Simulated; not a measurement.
# ZrSi: Ru on a Zr site

A defect calculation: Ru on a Zr site in ZrSi, supercell of 16 sites.

Program: an electronic-structure code. Level of theory: DFT PBE, scalar-relativistic, plane waves, PAW. These are calculated values, not measurements.

1 further run of the same task is left out (set aside as unsound or not needed).

**1. The structure to begin with**

Symmetry: Cmcm, No. 63, orthorhombic system. Conventional cell: a = 3.772 Å, b = 9.961 Å, c = 3.770 Å, α = 90.00°, β = 90.00°, γ = 90.00°. Around Zr (site symmetry m2m) lie 7 Si at 2.75 to 2.92 Å. Around Si (site symmetry m2m) lie 2 Si at 2.45 Å and 7 Zr at 2.75 to 2.92 Å.

Coordinates:

```
Zr Si
1.0
     1.88577   -4.98073    0.00000
     1.88577    4.98073    0.00000
     0.00000    0.00000    3.77009
Zr Si
2 2
Direct
  0.35487 0.64513 0.75000
  0.64513 0.35487 0.25000
  0.07859 0.92141 0.75000
  0.92141 0.07859 0.25000
```

It is the result of an earlier relaxation at this level (volume 17.71 Å³/atom; gap on the mesh: none (metal)).

**2. Host supercell without the defect**

input.yaml reads:

```yaml
crystal:
  lattice:
    - [-1.8857684256, -4.9807332473, 3.770094594]
    - [-1.8857684256, -4.9807332473, -3.770094594]
    - [5.6573052767, -4.9807332473, 0.0]
  atoms:
    - { symbol: Zr, position: [0.6411499038, 0.8911499038, 0.1774332692] }
    - { symbol: Zr, position: [0.1411499038, 0.3911499038, 0.1774332692] }
    - { symbol: Zr, position: [0.8911499038, 0.1411499038, 0.6774332692] }
    - { symbol: Zr, position: [0.3911499038, 0.6411499038, 0.6774332692] }
    - { symbol: Zr, position: [0.6088500962, 0.3588500962, 0.3225667308] }
    - { symbol: Zr, position: [0.1088500962, 0.8588500962, 0.3225667308] }
    - { symbol: Zr, position: [0.8588500962, 0.6088500962, 0.8225667308] }
    - { symbol: Zr, position: [0.3588500962, 0.1088500962, 0.8225667308] }
    - { symbol: Si, position: [0.4339453389, 0.6839453389, 0.0392968926] }
    - { symbol: Si, position: [0.9339453389, 0.1839453389, 0.0392968926] }
    - { symbol: Si, position: [0.6839453389, 0.9339453389, 0.5392968926] }
    - { symbol: Si, position: [0.1839453389, 0.4339453389, 0.5392968926] }
    - { symbol: Si, position: [0.8160546611, 0.5660546611, 0.4607031074] }
    - { symbol: Si, position: [0.3160546611, 0.0660546611, 0.4607031074] }
    - { symbol: Si, position: [0.0660546611, 0.8160546611, 0.9607031074] }
    - { symbol: Si, position: [0.5660546611, 0.3160546611, 0.9607031074] }
basis:
  ecutwfc: 420
  xc_grid: 2
kpoints:
  mp_grid: { grid: [5, 5, 4], shift: [0.0, 0.0, 0.5] }
hamiltonian:
  xc: pbe
scf:
  occupations: { method: gaussian, width: 0.1 }
output:
  forces: true
  stress: true
  eigenvalues: true
  write_density: true
  write_potential: true
  elf: true
  volumetric_format: npy
```

Run with:

```
dft run input.yaml --threads 4 --pin off --max-ram 10240MiB --backend cpu --events-out ev --progress --plain --runs-dir out
```

The program printed, shortened:

```text
Warning: RAYON_NUM_THREADS=4 ignored (pool sized by the plan → 4); use --threads N
[...]
Pseudopotentials: kind: paw
Pseudopotential: Zr, paw, valence charge 12, recommended cutoff 420 eV (normal), Zr.paw
Pseudopotential: Si, paw, valence charge 4, recommended cutoff 420 eV (normal), Si.paw
Functional definition: PBE
[...]
Crystal: 16 atoms, lattice volume = 283.285 Å³
Basis set: ecut = 420 eV, 5523 PW (Γ), exchange–correlation on 90×90×108 points (8 copies of the dense FFT grid, shifted against one another)
Bands: 80, of which v1, the nominal top of the filled ones, is band 64 counted from 1 (63 counted from 0)
Symmetry: 16 space group operations
Space group: Cmcm (ITA 63), of the structure as read, at distance tolerance 6.6e-5 Å
k-points: 30 of 100
[...]
SCF iter   1: F=—  HF=-38572.321842 eV  |F-HF|=—  |Δ(HF+E_count)|=         —  Δρ=2.66e-3  dr2=4.83e-2  ethr=1.77e-3  ⟨swp⟩=6.0  Hψ=10148  notcnv=0
[...]
SCF iter   6: F=-38572.310186 eV  HF=-38572.310186 eV  |F-HF|=3.42e-9  |Δ(HF+E_count)|=   6.75e-8  Δρ=2.44e-6  dr2=1.45e-8  ethr=7.81e-11  ⟨swp⟩=13.6  Hψ=16004  notcnv=0
[...]
SCF converged after 6 iterations
Free energy (F): -38572.310186 eV
[...]
E sigma→0 (E₀):  -38572.299251 eV
Entropy (-TS):   -0.021871 eV (-1.367 meV/atom)
Fermi energy:    13.551399 eV
[...]
--- Forces (eV/Å), atoms counted from 1 ---
  atom   1  Zr     0.00985855     0.01967609     0.00000000
  atom   2  Zr     0.00985855     0.01967609     0.00000000
  atom   3  Zr     0.00985855     0.01967609     0.00000000
  atom   4  Zr     0.00985855     0.01967609     0.00000000
  atom   5  Zr    -0.00985855    -0.01967609    -0.00000000
  atom   6  Zr    -0.00985855    -0.01967609    -0.00000000
  atom   7  Zr    -0.00985855    -0.01967609    -0.00000000
  atom   8  Zr    -0.00985855    -0.01967609    -0.00000000
[...]
--- Stress (GPa, compression-positive) ---
        0.176520      -0.028262       0.000000
       -0.028262      -0.013651       0.000000
        0.000000       0.000000      -0.076632
  P = ⅓ Tr σ = 0.0287 GPa (0.287 kbar)
--- Band table (eV; the first three rows and the last of 30) ---
[...]
```

Run time: 12 s. Hardware: 4 threads of Intel Xeon Platinum 8375C at 2.90GHz (Ice Lake), shared host; peak memory 1.2 GiB.

Density in a lattice plane of the grid's cell (edges 6.53 and 6.53 Å, at 0.039 of the third edge), which holds Si.

Ten even steps from ' ' (0.09 e/Å³) to '@' (0.63 e/Å³):
```
++++==::::................::==%%@@##==::::--==++
++++==--::::::::::::::::::::--##@@@@**------==++
++==++====------========--::::--++**++----==++++
++====++++====++++++++**++==::::::::::::::--++++
++++++++++++++**++--::==++++==::..........::==++
++++++++++++++**++..    --**++--::..........::==
--========--==++++--..  ::++++--::............::
::::------::::--==++==--==++++--::....    ......
..::------::::::--==++****++==--::....      ....
..::==++++==::::::--==++++++--::................
..::++%%@@##==::::--==++++++==::::..............
::::--##@@@@**------==++++++==--::::::::::::::::
--::::--++**++----==++++++========------========
++==::::::::::::::--++++++====++++++==++++++++**
++++==::..........::==++++++++++++++++**++--::==
--++++--::..........::==++++++++++++++**++..    
::++++--::............::--============++++--    
==++++--::....    ......::::------::::--==++==--
**++==--::....      ......::------::::::--==++**
++++--::..................::==++++==::::::--==++
```
Columns run along the first of these edges and rows up along the second, over one cell in 24 and 20 even steps from the bottom left corner. Atoms in the plane (fractional): Si at (0.43, 0.68), Si at (0.93, 0.18).

ELF in the same plane.

Values, 12 rows by 12 columns:
```
0.68 0.60 0.43 0.38 0.52 0.57 0.31 0.20 0.39 0.22 0.27 0.65
0.50 0.44 0.60 0.60 0.69 0.76 0.67 0.25 0.20 0.20 0.33 0.70
0.69 0.50 0.68 0.72 0.49 0.33 0.64 0.68 0.30 0.21 0.40 0.75
0.76 0.71 0.65 0.66 0.49 0.31 0.34 0.77 0.57 0.32 0.36 0.61
0.40 0.32 0.27 0.34 0.56 0.49 0.49 0.69 0.52 0.26 0.24 0.36
0.21 0.20 0.22 0.11 0.34 0.66 0.72 0.60 0.38 0.24 0.26 0.32
0.30 0.20 0.38 0.22 0.26 0.65 0.68 0.60 0.43 0.38 0.52 0.57
0.69 0.24 0.19 0.20 0.32 0.70 0.50 0.43 0.61 0.61 0.69 0.78
0.65 0.68 0.31 0.21 0.39 0.75 0.69 0.50 0.69 0.72 0.49 0.33
0.31 0.76 0.57 0.32 0.36 0.61 0.75 0.70 0.64 0.66 0.48 0.29
0.48 0.69 0.52 0.26 0.24 0.36 0.40 0.33 0.27 0.34 0.56 0.48
0.72 0.60 0.38 0.23 0.25 0.31 0.21 0.20 0.22 0.11 0.34 0.66
```
Columns run along the first of these edges and rows up along the second, over one cell in 12 and 12 even steps from the bottom left corner. Atoms in the plane (fractional): Si at (0.43, 0.68), Si at (0.93, 0.18).

Both are smooth fields of the valence electrons: close to the nuclei they are not physical.

Outside the cores ELF peaks at 0.80 beside Si, off the lines to its neighbours, 1.0 Å from Si; 0.74 on the Si–Si line, 1.2 Å from Si; 0.46 between the atoms, 2.1 Å from Zr.

The supercell's rows, in vectors of the relaxed cell: 0 -1 1; 0 -1 -1; 2 1 0.

**3. The defect cell**

The atom at (0.641, 0.891, 0.177) of the supercell is replaced. The other atoms start on their ideal sites. Its neighbours are 5 Si at 2.75 Å, 2 Si at 2.92 Å.

**4. Relaxing the defect**

input.yaml: that of step 2 with these lines changed.

```diff
@@ -6,3 +6,3 @@
   atoms:
-    - { symbol: Zr, position: [0.6411499038, 0.8911499038, 0.1774332692] }
+    - { symbol: Ru, position: [0.6411499038, 0.8911499038, 0.1774332692] }
     - { symbol: Zr, position: [0.1411499038, 0.3911499038, 0.1774332692] }
@@ -33,3 +33,3 @@
   forces: true
-  stress: true
+  stress: false
   eigenvalues: true
@@ -39 +39,5 @@
   volumetric_format: npy
+relax:
+  adjacent_minimum: "off"
+  f_tol: 0.025
+  max_steps: 45
```

Run with:

```
dft run input.yaml --threads 4 --pin off --max-ram 10240MiB --backend cpu --events-out ev --progress --plain --runs-dir out
```

The program printed, shortened:

```text
Warning: RAYON_NUM_THREADS=4 ignored (pool sized by the plan → 4); use --threads N
[...]
Pseudopotentials: kind: paw
Pseudopotential: Ru, paw, valence charge 16, recommended cutoff 420 eV (normal), Ru.paw
Pseudopotential: Zr, paw, valence charge 12, recommended cutoff 420 eV (normal), Zr.paw
Pseudopotential: Si, paw, valence charge 4, recommended cutoff 420 eV (normal), Si.paw
Functional definition: PBE
[...]
Crystal: 16 atoms, lattice volume = 283.285 Å³
Basis set: ecut = 420 eV, 5523 PW (Γ), exchange–correlation on 90×90×108 points (8 copies of the dense FFT grid, shifted against one another)
Bands: 82, of which v1, the nominal top of the filled ones, is band 66 counted from 1 (65 counted from 0)
Symmetry: 2 space group operations
Space group: Cm (ITA 8), of the structure as read, at distance tolerance 6.6e-5 Å
k-points: 30 of 100 (time reversal used)
[...]
SCF iter   1: F=—  HF=-40264.485263 eV  |F-HF|=—  |Δ(HF+E_count)|=         —  Δρ=4.05e-3  dr2=5.47e-2  ethr=1.77e-3  ⟨swp⟩=6.2  Hψ=9598  notcnv=0
[...]
relax step   1: F+E_penalty+E_count = -40264.47703732 eV  Δ(F+E_penalty+E_count) = +0.000e0 eV  max|allowed force component| = 5.642e-1 eV/Å  Δτ_max = 0.0000 Å  (6 SCF iters, dr2 threshold 1.56e-5 eV, accepted)
[...]
relax step   5: F+E_penalty+E_count = -40264.68945653 eV  Δ(F+E_penalty+E_count) = -7.210e-3 eV  max|allowed force component| = 1.071e-1 eV/Å  Δτ_max = 0.0645 Å  (7 SCF iters, accepted)
[...]
relax step   6: F+E_penalty+E_count = -40264.69209081 eV  Δ(F+E_penalty+E_count) = -2.634e-3 eV  max|allowed force component| = 6.283e-2 eV/Å  Δτ_max = 0.0392 Å  (6 SCF iters, dr2 threshold 2.80e-6 eV, accepted)
[...]
SCF iter   5: F=—  HF=-40264.693939 eV  |F-HF|=—  |Δ(HF+E_count)|=   8.21e-7  Δρ=1.77e-5  dr2=1.40e-6  ethr=9.80e-9  ⟨swp⟩=2.0  Hψ=3903  notcnv=0  defer=238
```

(Part 1 of 2 ends here.)
